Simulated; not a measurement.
Here is a calculation.

Contents of input.yaml:

```yaml
crystal:
  lattice:
    - [3.0, 0.0, 0.0]
    - [0.0, 3.0, 0.0]
    - [0.0, 0.0, 3.38]
  atoms:
    - { symbol: Ru, position: [0.5, 0.5, 0.5] }
    - { symbol: Nb, position: [0.0, 0.0, 0.0] }
hamiltonian:
  xc: r2scan
  pseudopotentials: { kind: paw }
kpoints:
  mp_grid: { grid: [9, 9, 8] }
scf:
  occupations: { method: fermi_dirac, width: 0.05 }
output:
  forces: true
  stress: true
  eigenvalues: true
relax:
  f_tol: 0.01
  max_steps: 40
  cell: { stress_tol: 0.05, p_target: 5.0 }
```

Potentials or basis: built-in PAW.

Launch:

```sh
$ dft run input.yaml --threads 2 --pin off --max-ram 5632MiB --backend cpu --events-out ev --progress --plain --runs-dir out
```

**Question.** Predict the relaxed volume.

**Answer.** 15.47 Å³/atom.

**Question.** What does it give for the band gap on the k mesh?

**Answer.** None (metal or under the smearing width).

Final structure:
```
Ru Nb
1.0
     3.03780    0.00000    0.00000
     0.00000    3.03780    0.00000
     0.00000    0.00000    3.35347
Ru Nb
1 1
Direct
  0.50000 0.50000 0.50000
  0.00000 0.00000 0.00000
```

Caveat: the PAW data sets come from PBE, with cores solved anew for the run's functional, which leaves a small shift of forces and pressure. Zero-point motion and thermal expansion aren't in these numbers.

Time and hardware: the r2SCAN cell relaxation behind this (2 atoms in its input) took 9.2 s (wall time) on 2 threads of Intel Xeon 6975P-C (Granite Rapids), with a peak memory of 0.49 GiB. The host was shared, so the time is rough. The program was a development build.
